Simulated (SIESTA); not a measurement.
In2Te3 under changes of volume

One of the cells (39.476 Å³/atom); the others are scaled copies at fixed shape and fractional positions:

```xyz
5
Lattice="-2.2519 6.7512 3.2457 2.2519 -6.7512 3.2457 2.2519 6.7512 -3.2457" Properties=species:S:1:pos:R:3 pbc="T T T"
Te    0.0000    4.6928    0.1521
Te    0.0000    0.0000    6.3173
Te    0.0000    8.8096    0.1521
In    2.2519    4.5732   -1.6874
In    0.0000    2.1780    1.5583
```

The cell is a database's computed one.

| Property | Result |
| --- | --- |
| Program | SIESTA 5.4.2 |
| Functional | PBEsol |
| Potentials or basis | PseudoDojo 0.4 standard (PBEsol files) |
| Basis | DZP (energy shift 0.003 Ry; two zetas on semicore shells) |
| Grid cutoff | 500 Ry |
| Energy shift | 0.003 Ry |
| k mesh | 7 × 7 × 7 |
| Occupations | fermi-dirac, width 0.05 eV |
| Spin | no spin polarisation |

```csv
volume (Å³/atom),energy over the lowest point (meV/atom),pressure (GPa),largest force (eV/Å)
36.380,1.17,0.7,0.506
37.154,0.00,-0.2,0.339
37.928,?,?,?
39.476,17.86,-2.1,0.085
40.250,31.13,-2.7,0.202
41.024,45.17,-3.1,0.310
```

Question: What does the run at 37.928 Å³/atom give?

Answer: Energy over the lowest point 2.68 meV/atom; pressure -0.9 GPa; largest force 0.182 eV/Å.

Worked out: A Birch-Murnaghan fit of order 3 (a polynomial in V^(-2/3)) to the other rows has its minimum at 37.02 Å³/atom with B0 = V·E''(V) = 41 GPa and B' = 4.9 at fixed shape and positions, which overstates the stiffness. It gives 2.53 meV/atom at 37.928 Å³/atom, against the run's 2.68, and -dE/dV = -0.9 GPa, against -0.9.

Energies are extrapolated to zero smearing.

Caveats: the basis of atomic orbitals isn't converged, which shifts pressures, moduli and gaps.

Time and hardware: 6 timed runs behind this (PBEsol single point; inputs of 5 atoms) needed 2.1 to 2.4 min of wall time each (median 2.2 min), on one thread of Arm Neoverse V1. Launch command of the longest: `siesta In2Te3.fdf > In2Te3.out 2>&1`. The hosts were shared with other jobs.
